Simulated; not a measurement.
Crystal: SrMn2P2.

```
CELL_PARAMETERS angstrom
3.85173 0.00000 0.00000
-1.92586 3.33569 0.00000
0.00000 0.00000 7.12575
ATOMIC_POSITIONS crystal
Sr 0.00000 0.00000 0.00000
Mn 0.33333 0.66667 0.61223
Mn 0.66667 0.33333 0.38777
P 0.33333 0.66667 0.29406
P 0.66667 0.33333 0.70594
```

The cell is a database's computed one.

- Program: an electronic-structure code
- Task: relaxation of cell and atoms
- Functional: PBE
- Dispersion: D3(BJ)
- Potentials or basis: built-in PAW
- Cutoff: 420 eV (not typed: the program's choice for these potentials)
- k mesh: 8 × 8 × 4
- Occupations: fermi-dirac, width 0.05 eV
- Spin: collinear spin, ferromagnetic start
- Starting moments: [0.0, 4.0, 4.0, 0.0, 0.0] μB

At the start: volume 18.31 Å³/atom.

Q: Where does the relaxation end?

A: It ends after 5 steps and the volume is 17.49 Å³/atom (-4.5 %); space group P-3m1 (No. 164, to 0.05 Å); moment 3.79 μB per cell.

The path:
| step | energy change (eV) | largest force (eV/Å) | volume (Å³) |
| --- | --- | --- | --- |
| 1 | 0.0000 | 0.0834 | 91.55 |
| 2 | -0.0339 | 0.2919 | 87.76 |
| 3 | -0.0486 | 0.0320 | 87.55 |
| 4 | -0.0487 | 0.0032 | 87.46 |
| 5 | -0.0482 | 0.0034 | 87.46 |

Final structure:
```
CELL_PARAMETERS angstrom
3.78427 0.00000 0.00000
-1.89213 3.27727 0.00000
0.00000 0.00000 7.05232
ATOMIC_POSITIONS crystal
Sr 0.00000 0.00000 0.00000
Mn 0.33333 0.66667 0.61126
Mn 0.66667 0.33333 0.38874
P 0.33333 0.66667 0.29277
P 0.66667 0.33333 0.70723
```

Caveat: the plane-wave basis is chosen anew once the cell has moved, so the energies of steps on either side of that aren't comparable; only a ferromagnetic start was run, and an antiferromagnetic order may lie lower in energy.

Cost: the PBE+D3(BJ) cell relaxation behind this (5 atoms in its input) took 21 s of wall time on 2 threads of Intel Xeon 6975P-C (Granite Rapids), with a peak memory of 0.56 GiB. The command was `dft run input.yaml --threads 2 --pin off --max-ram 5632MiB --backend cpu --events-out ev --progress --plain --runs-dir out`. The host was shared, so the time is rough. The program was a development build.
